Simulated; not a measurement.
MnNi3:

```
Ni Mn
1.0
     3.59300    0.00000    0.00000
     0.00000    3.59300    0.00000
     0.00000    0.00000    3.59300
Ni Mn
3 1
Direct
  0.50000 0.50000 0.00000
  0.50000 0.00000 0.50000
  0.00000 0.50000 0.50000
  0.00000 0.00000 0.00000
```

Program: an electronic-structure code. Alike in all runs: task single point; potentials or basis built-in PAW; spin collinear, ferromagnetic start; cell as given; k mesh 4 × 4 × 4; smearing fermi-dirac 0.05 eV; the mesh is coarse, so values aren't converged.

Problem. Order these runs on this cell by their pressure, lowest first.
A. level B3LYP; cutoff (eV) 420
B. level PBEsol0; cutoff (eV) 420
C. level HF; cutoff (eV) 420
D. level PBE0; cutoff (eV) 420
E. level r2SCAN0; cutoff (eV) 500

Solution. B (-7.6 GPa), E (-4.3 GPa), D (-1.1 GPa), A (3.9 GPa), C (46.2 GPa).

Caveats: all runs use coarse meshes; the magnetic or orbital state may not be the lowest; the PAW data sets come from PBE, with cores solved anew for the run's functional, which leaves a small shift of forces and pressure; the thresholds are loose for stress; so large a pressure means that the cell lies far from this level's equilibrium, or that cutoff or potentials fall short (some runs); the pressure holds a Pulay correction of +3.0 GPa for the finite cutoff (some runs).

Timing: 5 timed runs behind this (inputs of 4 atoms) needed 36 s to 2.6 min of wall time each (median 48 s), on 2 threads of various AMD EPYC, Arm Neoverse and Intel Xeon processors, plus one NVIDIA H100 GPU for 3 of the runs. The hosts were shared, so the times are rough. The program was a development build.
